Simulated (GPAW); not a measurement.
C:

```
CELL_PARAMETERS angstrom
0.00000 1.78337 1.78337
1.78337 0.00000 1.78337
1.78337 1.78337 0.00000
ATOMIC_POSITIONS crystal
C 0.75000 0.75000 0.75000
C 0.50000 0.50000 0.50000
```

This isn't the form of C at room conditions, which is graphite.

* Program: GPAW 26.7.0
* Task: relaxation of cell and atoms
* Functional: LDA
* Potentials or basis: the program's PAW data sets (release 1.2.1) made for this functional
* Cutoff: 800 eV
* Basis: pw
* k mesh: 13 × 13 × 13
* Occupations: fermi-dirac, width 0.05 eV
* Spin: no spin polarisation

At the start: pressure -13.5 GPa; volume 5.67 Å³/atom.

Question: Where does the relaxation end?

Answer: Over 10 steps the energy falls by 6.4 meV/atom and the volume is 5.50 Å³/atom (-3.0 %); space group Fd-3m (No. 227, to 0.05 Å).

Step by step:
```
step  energy change (eV)  largest force (eV/Å)  pressure (GPa)  volume (Å³)
   1              0.0000                0.0000          -13.48        11.34
   2             -0.0056                0.0000          -10.44        11.26
   3             -0.0116                0.0000           -4.84        11.12
   4             -0.0122                0.0000            2.22        10.95
   5             -0.0122                0.0000            2.08        10.96
   6             -0.0123                0.0000            1.82        10.96
   7             -0.0125                0.0000            1.45        10.97
   8             -0.0126                0.0000            0.99        10.98
   9             -0.0127                0.0000            0.47        10.99
  10             -0.0128                0.0000           -0.08        11.01
```

Final structure:
```yaml
crystal:
  lattice:
    - [0.00000, 1.76553, 1.76553]
    - [1.76553, 0.00000, 1.76553]
    - [1.76553, 1.76553, 0.00000]
  atoms:
    - { symbol: C, position: [0.75000, 0.75000, 0.75000] }
    - { symbol: C, position: [0.50000, 0.50000, 0.50000] }
```

The cell as given is a measured one (5.67 Å³/atom); LDA puts the equilibrium volume -3.0 % from it, thermal expansion not counted.

Caveat: the real-space grid changes only in steps as the cell moves.

Timing: the LDA cell relaxation behind this (2 atoms in its input) took 99 s on one thread of Arm Neoverse V1. The host was shared with other jobs, which can slow a run.
